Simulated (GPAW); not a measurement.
The system is Sn.

```xyz
1
Lattice="-1.7265 1.7755 2.3383 1.7265 -1.7755 2.3383 1.7265 1.7755 -2.3383" Properties=species:S:1:pos:R:3 pbc="T T T"
Sn    0.0000    0.0000    0.0000
```

This isn't the form of Sn at room conditions, which is tetragonal (white tin).

* Program: GPAW 26.7.0
* Task: relaxation of cell and atoms
* Functional: PBEsol
* Potentials or basis: PAW data sets generated in the run's folder for this functional
* Cutoff: 600 eV
* Basis: pw
* k mesh: 8 × 8 × 8
* Occupations: fermi-dirac, width 0.05 eV
* Spin: no spin polarisation

At the start: pressure -3.9 GPa; volume 28.67 Å³/atom.

**Question.** Where does the relaxation end?

**Answer.** Over 14 steps the energy falls by 46.6 meV/atom and the volume is 26.10 Å³/atom (-9.0 %); space group Immm (No. 71, to 0.05 Å).

Step by step:
```tsv
step	energy change (eV)	largest force (eV/Å)	pressure (GPa)	volume (Å³)
1	0.0000	0.0000	-3.93	28.67
2	-0.0180	0.0000	-2.72	27.82
3	-0.0328	0.0000	0.41	26.11
4	-0.0337	0.0000	0.13	26.22
5	-0.0365	0.0000	-0.54	26.47
6	-0.0370	0.0000	-0.23	26.32
7	-0.0374	0.0000	0.18	26.13
8	-0.0380	0.0000	0.49	25.99
9	0.0948	0.0000	10.71	22.55
10	-0.0415	0.0000	1.56	25.49
11	-0.0423	0.0000	1.76	25.37
12	-0.0447	0.0000	1.16	25.63
13	-0.0465	0.0000	0.21	26.02
14	-0.0466	0.0000	0.01	26.10
```

Final structure:
```xyz
1
Lattice="-1.7415 1.7661 2.1219 1.7415 -1.7661 2.1219 1.7415 1.7661 -2.1219" Properties=species:S:1:pos:R:3 pbc="T T T"
Sn    0.0000    0.0000    0.0000
```

Caveat: the real-space grid changes only in steps as the cell moves.

Run time: the PBEsol cell relaxation behind this needed 1.8 min of wall time on one thread of Intel Xeon 6975P-C (Granite Rapids). The host was shared with other jobs.
